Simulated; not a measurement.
Write the native input for the program that does the following.

```yaml
Task: relaxation of cell and atoms
Functional: RPBE
Dispersion: D4
Potentials_or_basis: built-in PAW
Cutoff: "420 eV (not typed: the program's choice for these potentials)"
k_mesh: 8 × 8 × 4
Occupations: fermi-dirac, width 0.05 eV
Spin: no spin polarisation
```

The system is GaP.

```xyz
4
Lattice="3.8417 0.0000 0.0000 -1.9209 3.3270 0.0000 0.0000 0.0000 6.3329" Properties=species:S:1:pos:R:3 pbc="T T T"
Ga    0.0000    2.2180    0.0003
Ga    1.9209    1.1090    3.1668
P     0.0000    2.2180    2.3682
P     1.9209    1.1090    5.5346
```

Measurements of this composition are mostly on another form, of space group No. 216.

The input as run:

input.yaml

```yaml
crystal:
  lattice:
    - [3.8417188846, 0.0, 0.0]
    - [-1.9208594423, 3.3270261483, 0.0]
    - [0.0, 0.0, 6.33293273]
  atoms:
    - { symbol: Ga, position: [0.3333333333, 0.6666666667, 5.449e-05] }
    - { symbol: Ga, position: [0.6666666667, 0.3333333333, 0.50005449] }
    - { symbol: P, position: [0.3333333333, 0.6666666667, 0.37394551] }
    - { symbol: P, position: [0.6666666667, 0.3333333333, 0.87394551] }
hamiltonian:
  xc: rpbe
  pseudopotentials: { kind: paw }
  dispersion: d4
kpoints:
  mp_grid: { grid: [8, 8, 4] }
scf:
  occupations: { method: fermi_dirac, width: 0.05 }
output:
  forces: true
  stress: true
relax:
  f_tol: 0.01
  max_steps: 40
  cell: { stress_tol: 0.05 }
```

Potentials or basis: built-in PAW.

Launch:

```console
$ dft run input.yaml --threads 2 --pin off --max-ram 5632MiB --backend cpu --events-out ev --progress --plain --runs-dir out
```

It gave:

```json
{
 "Relaxed volume": "19.67 Å³/atom",
 "Relaxed cell": "a = 3.805 Å, b = 3.805 Å, c = 6.277 Å, α = 90.00°, β = 90.00°, γ = 120.00°",
 "Space group after relaxing (to 0.05 Å)": "P6_3mc (No. 186)",
 "Energy gained by relaxing": "4.1 meV/atom",
 "Ionic steps": "4",
 "Pressure after relaxing": "0.0 GPa",
 "Band gap on the k mesh": "1.54 eV"
}
```

Caveat: the plane-wave basis is chosen anew once the cell has moved, so the energies of steps on either side of that aren't comparable; the PAW data sets come from PBE, with cores solved anew for the run's functional, which leaves a small shift of forces and pressure.

Wall time 8.8 s on 2 threads of Arm Neoverse V2 (shared host), peak memory 0.34 GiB.
